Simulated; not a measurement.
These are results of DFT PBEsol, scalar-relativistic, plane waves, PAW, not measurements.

Structure of WSeS:

```xyz
6
Lattice="3.2057 0.0000 0.0000 -1.6029 2.7762 0.0000 0.0000 0.0000 22.5446" Properties=species:S:1:pos:R:3 pbc="T T T"
W     0.0000    0.0000    3.5512
W     0.0000    1.8508   10.0177
Se    0.0000    0.0000   11.7153
Se    0.0000    0.0000    8.3182
S     0.0000    1.8508    2.0062
S     0.0000    1.8508    5.0982
```

Plane waves to 420 eV, a k mesh through Γ of 12×12×2 on the computed 6-atom cell and Gaussian smearing (0.02 eV); no spin polarisation.

Levels along Γ–M–K–Γ–A–L–H–A | L–M | H–K, in eV from a zero inside the gap, sorted by energy at each point. Points in fractions of the primitive reciprocal vectors: Γ (0.000 0.000 0.000), M (0.500 0.000 0.000), K (0.333 0.333 0.000), A (0.000 0.000 0.500), L (0.500 0.000 0.500), H (0.333 0.333 0.500).
| point | k (1/Å, with 2π) | band 33 | band 34 | band 35 | band 36 | band 37 | band 38 | band 39 |
| --- | --- | --- | --- | --- | --- | --- | --- | --- |
| Γ | 0.000 | -1.46 | -1.46 | -1.29 | -0.67 | 1.68 | 1.68 | 1.91 |
| - | 0.162 | -1.61 | -1.49 | -1.29 | -0.75 | 1.60 | 1.74 | 1.82 |
| - | 0.323 | -1.97 | -1.67 | -1.37 | -1.03 | 1.40 | 1.55 | 1.64 |
| - | 0.485 | -2.03 | -2.00 | -1.72 | -1.41 | 1.14 | 1.45 | 1.53 |
| - | 0.647 | -2.41 | -2.16 | -1.75 | -1.63 | 1.19 | 1.34 | 1.61 |
| - | 0.808 | -2.69 | -2.33 | -1.87 | -1.34 | 1.38 | 1.49 | 1.85 |
| - | 0.970 | -2.58 | -2.20 | -1.71 | -1.18 | 1.50 | 1.84 | 2.21 |
| M | 1.132 | -2.52 | -2.07 | -1.58 | -1.14 | 1.57 | 2.04 | 2.33 |
| - | 1.225 | -2.74 | -1.96 | -1.81 | -1.06 | 1.56 | 2.05 | 2.27 |
| - | 1.318 | -2.83 | -2.30 | -1.81 | -0.97 | 1.50 | 2.08 | 2.20 |
| - | 1.412 | -2.90 | -2.82 | -1.69 | -0.89 | 1.35 | 2.06 | 2.23 |
| - | 1.505 | -3.22 | -2.85 | -1.57 | -0.80 | 1.12 | 1.92 | 2.31 |
| - | 1.598 | -3.29 | -2.91 | -1.42 | -0.68 | 0.84 | 1.74 | 2.10 |
| - | 1.692 | -3.35 | -2.98 | -1.27 | -0.55 | 0.60 | 1.57 | 1.96 |
| K | 1.785 | -3.37 | -3.01 | -1.20 | -0.49 | 0.49 | 1.50 | 1.91 |
| - | 1.972 | -3.23 | -2.84 | -1.48 | -0.73 | 0.88 | 1.68 | 2.02 |
| - | 2.158 | -2.88 | -2.43 | -1.87 | -1.05 | 1.14 | 1.60 | 1.89 |
| - | 2.345 | -2.55 | -2.06 | -1.98 | -1.19 | 0.81 | 1.26 | 1.73 |
| - | 2.532 | -2.21 | -1.87 | -1.67 | -1.33 | 0.89 | 1.27 | 1.56 |
| - | 2.718 | -2.28 | -1.56 | -1.40 | -1.12 | 1.27 | 1.47 | 1.57 |
| - | 2.905 | -1.68 | -1.49 | -1.29 | -0.78 | 1.57 | 1.69 | 1.80 |
| Γ | 3.092 | -1.46 | -1.46 | -1.29 | -0.67 | 1.68 | 1.68 | 1.91 |
| - | 3.111 | -1.46 | -1.46 | -1.29 | -0.67 | 1.68 | 1.68 | 1.91 |
| - | 3.131 | -1.46 | -1.46 | -1.29 | -0.67 | 1.67 | 1.67 | 1.91 |
| - | 3.151 | -1.46 | -1.46 | -1.29 | -0.67 | 1.67 | 1.67 | 1.91 |
| - | 3.171 | -1.46 | -1.46 | -1.29 | -0.67 | 1.67 | 1.67 | 1.91 |
| - | 3.191 | -1.46 | -1.46 | -1.29 | -0.67 | 1.67 | 1.67 | 1.91 |
| - | 3.211 | -1.46 | -1.46 | -1.29 | -0.67 | 1.67 | 1.67 | 1.91 |
| A | 3.231 | -1.46 | -1.46 | -1.29 | -0.67 | 1.67 | 1.67 | 1.91 |
| - | 3.393 | -1.61 | -1.49 | -1.29 | -0.75 | 1.60 | 1.74 | 1.82 |
| - | 3.554 | -1.97 | -1.67 | -1.37 | -1.03 | 1.40 | 1.55 | 1.64 |
| - | 3.716 | -2.03 | -2.00 | -1.72 | -1.41 | 1.14 | 1.45 | 1.53 |
| - | 3.878 | -2.41 | -2.16 | -1.75 | -1.63 | 1.19 | 1.34 | 1.61 |
| - | 4.039 | -2.69 | -2.33 | -1.87 | -1.34 | 1.38 | 1.49 | 1.85 |
| - | 4.201 | -2.58 | -2.20 | -1.71 | -1.18 | 1.50 | 1.84 | 2.21 |
| L | 4.362 | -2.52 | -2.07 | -1.58 | -1.14 | 1.57 | 2.04 | 2.33 |
| - | 4.456 | -2.74 | -1.96 | -1.81 | -1.06 | 1.56 | 2.05 | 2.27 |
| - | 4.549 | -2.83 | -2.30 | -1.81 | -0.97 | 1.50 | 2.08 | 2.20 |
| - | 4.643 | -2.90 | -2.82 | -1.69 | -0.89 | 1.35 | 2.06 | 2.23 |
| - | 4.736 | -3.22 | -2.85 | -1.57 | -0.80 | 1.12 | 1.92 | 2.31 |
| - | 4.829 | -3.29 | -2.91 | -1.42 | -0.68 | 0.84 | 1.74 | 2.10 |
| - | 4.923 | -3.35 | -2.98 | -1.27 | -0.55 | 0.60 | 1.57 | 1.96 |
| H | 5.016 | -3.37 | -3.01 | -1.20 | -0.49 | 0.49 | 1.50 | 1.91 |
| - | 5.202 | -3.23 | -2.84 | -1.48 | -0.73 | 0.88 | 1.68 | 2.02 |
| - | 5.389 | -2.88 | -2.43 | -1.87 | -1.05 | 1.14 | 1.60 | 1.89 |
| - | 5.576 | -2.55 | -2.06 | -1.98 | -1.19 | 0.81 | 1.26 | 1.73 |
| - | 5.763 | -2.21 | -1.87 | -1.67 | -1.33 | 0.89 | 1.27 | 1.56 |
| - | 5.949 | -2.28 | -1.56 | -1.40 | -1.12 | 1.27 | 1.47 | 1.57 |
| - | 6.136 | -1.68 | -1.49 | -1.29 | -0.78 | 1.57 | 1.69 | 1.80 |
| A | 6.322 | -1.46 | -1.46 | -1.29 | -0.67 | 1.67 | 1.67 | 1.91 |
| L | 6.322 | -2.52 | -2.07 | -1.58 | -1.14 | 1.57 | 2.04 | 2.33 |
| - | 6.342 | -2.52 | -2.07 | -1.58 | -1.14 | 1.57 | 2.04 | 2.33 |
| - | 6.362 | -2.52 | -2.07 | -1.58 | -1.14 | 1.57 | 2.04 | 2.33 |
| - | 6.382 | -2.52 | -2.07 | -1.58 | -1.14 | 1.57 | 2.04 | 2.33 |
| - | 6.402 | -2.52 | -2.07 | -1.58 | -1.14 | 1.57 | 2.04 | 2.33 |
| - | 6.422 | -2.52 | -2.07 | -1.58 | -1.14 | 1.57 | 2.04 | 2.33 |
| - | 6.442 | -2.52 | -2.07 | -1.58 | -1.14 | 1.57 | 2.04 | 2.33 |
| M | 6.462 | -2.52 | -2.07 | -1.58 | -1.14 | 1.57 | 2.04 | 2.33 |
| H | 6.462 | -3.37 | -3.01 | -1.20 | -0.49 | 0.49 | 1.50 | 1.91 |
| - | 6.482 | -3.37 | -3.01 | -1.20 | -0.49 | 0.49 | 1.50 | 1.91 |
| - | 6.502 | -3.37 | -3.01 | -1.20 | -0.49 | 0.49 | 1.50 | 1.91 |
| - | 6.522 | -3.37 | -3.01 | -1.20 | -0.49 | 0.49 | 1.50 | 1.91 |
| - | 6.542 | -3.37 | -3.01 | -1.20 | -0.49 | 0.49 | 1.50 | 1.91 |
| - | 6.561 | -3.37 | -3.01 | -1.20 | -0.49 | 0.49 | 1.50 | 1.91 |
| - | 6.581 | -3.37 | -3.01 | -1.20 | -0.49 | 0.49 | 1.50 | 1.91 |
| K | 6.601 | -3.37 | -3.01 | -1.20 | -0.49 | 0.49 | 1.50 | 1.91 |

Spin-orbit coupling is left out, which matters for the bands of heavy elements. The cell holds layers, and where no dispersion correction was added their binding is poorly described.

Cost: 1 run of about 5.4 core-minutes, on Arm Neoverse V1 (shared hosts).